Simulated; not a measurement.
All cells below were computed with r2SCAN (plane-wave PAW, no spin polarisation, atoms fixed as given).

Task: Rank them by the largest positive Bader charge, smallest first.
A.
ScAg4 (500 eV, 8×8×8 mesh on the cell that ran, as a rule the primitive one, gaussian 0.0886 eV)
```
Ag Sc
1.0
     0.00000    0.00000    4.07592
     3.29291   -3.29291    2.03796
     3.29291    3.29291   -2.03796
Ag Sc
4 1
Cartesian
  4.6101 -0.6586 2.0380
  3.9515 1.3172 0.0000
  1.9757 0.6586 2.0380
  2.6343 -1.3172 4.0759
  0.0000 0.0000 0.0000
```
B.
RbLaS2 (500 eV, 7×7×7 mesh on the cell that ran, as a rule the primitive one, fermi-dirac 0.1 eV)
```
S La Rb
1.0
     4.26829    0.00000    0.00000
    -2.13415    3.69645    0.00000
     0.00000   -2.46430    7.61260
S La Rb
2 1 1
Direct
  0.23510 0.47020 0.70530
  0.76490 0.52980 0.29470
  0.50000 0.00000 0.50000
  0.00000 0.00000 0.00000
```
C.
CdCl2 (500 eV, 8×8×8 mesh on the cell that ran, as a rule the primitive one, fermi-dirac 0.01 eV)
```
Cd Cl
1.0
     3.90952    0.00000    0.00000
    -1.95476    3.38575    0.00000
    -1.95476    1.12858    5.90998
Cd Cl
1 2
Direct
  0.00000 0.00000 0.00000
  0.25000 0.75000 0.75000
  0.75000 0.25000 0.25000
```

Result: C (+1.22 e), A (+1.59 e), B (+1.93 e).

Origins: CdCl2, a database entry at a rescaled volume; ScAg4, a database entry at a rescaled volume; RbLaS2, a known structure type with other elements, at an estimated volume.

Timing: 3 timed runs behind this (inputs of 3 to 5 atoms) took 29 to 71 s of wall time each, on one thread (processor not recorded). The program was a development build.
